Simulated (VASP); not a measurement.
The system is GaN.

```
Ga N
1.0
     0.28870   -2.29101   -1.98516
     0.00103    2.37266   -2.06681
     4.09578   -0.28768   -0.28973
Ga N
2 2
Direct
  0.49876 0.49912 0.49851
  0.00160 0.99825 0.00143
  0.50065 0.49761 0.99733
  0.99899 0.00502 0.50273
```

The cell comes from a database or a generator and needn't be the stable form of this composition.

The cell isn't the ideal one: cell sheared at random, sigma 0.1, atoms nudged by 0.01 Å.

```yaml
Program: VASP 6.6.1
Task: relaxation of cell and atoms
Functional: r2SCAN
Dispersion: D3(BJ)
Potentials_or_basis: VASP PAW PBE potentials, release 64 (Ga_d, N)
Cutoff: 600 eV
k_mesh: 7 × 7 × 5
Occupations: gaussian, width 0.05 eV
Spin: no spin polarisation
```

At the start: pressure 2.3 GPa; volume 9.58 Å³/atom.

How do energy, volume and symmetry change on relaxing?

Over 15 steps the energy falls by 328.2 meV/atom and the volume is 9.32 Å³/atom (-2.7 %); space group Fm-3m (No. 225, to 0.05 Å).

The path:
```tsv
step	energy change (eV)	largest force (eV/Å)	pressure (GPa)	volume (Å³)
1	0.0000	0.2081	2.34	38.32
2	-1.0203	0.0986	-4.90	38.48
3	-1.0831	0.1284	-4.64	38.54
4	-1.2574	0.0395	2.18	37.09
5	-1.2599	0.0394	1.23	37.24
6	-1.3054	0.0446	-0.55	37.38
7	-1.3059	0.0466	-0.66	37.39
8	-1.3121	0.0442	0.44	37.21
9	-1.3122	0.0439	0.32	37.23
10	-1.3125	0.0302	-0.27	37.32
11	-1.3125	0.0315	-0.09	37.30
12	-1.3125	0.0308	-0.26	37.31
13	-1.3127	0.0189	0.13	37.27
14	-1.3127	0.0162	0.15	37.26
15	-1.3128	0.0056	-0.08	37.28
```

Final structure:
```yaml
crystal:
  lattice:
    - [0.00002, -2.10665, -2.10261]
    - [0.00555, 2.10354, -2.10790]
    - [4.20650, -0.00561, 0.00337]
  atoms:
    - { symbol: Ga, position: [0.50012, 0.49989, 0.49998] }
    - { symbol: Ga, position: [0.00019, 0.99983, 0.00002] }
    - { symbol: N, position: [0.49984, 0.50012, 0.99999] }
    - { symbol: N, position: [0.99986, 0.00016, 0.50001] }
```

Caveat: the PAW data sets were made with another functional, which shifts forces and pressure a little.

The r2SCAN+D3(BJ) cell relaxation behind this (4 atoms in its input) took 25 min of wall time on one MPI rank of Intel Xeon 6975P-C (Granite Rapids). Command: `mpirun -np 1 vasp_std > vasp.out`. The host was shared, so the time is rough.
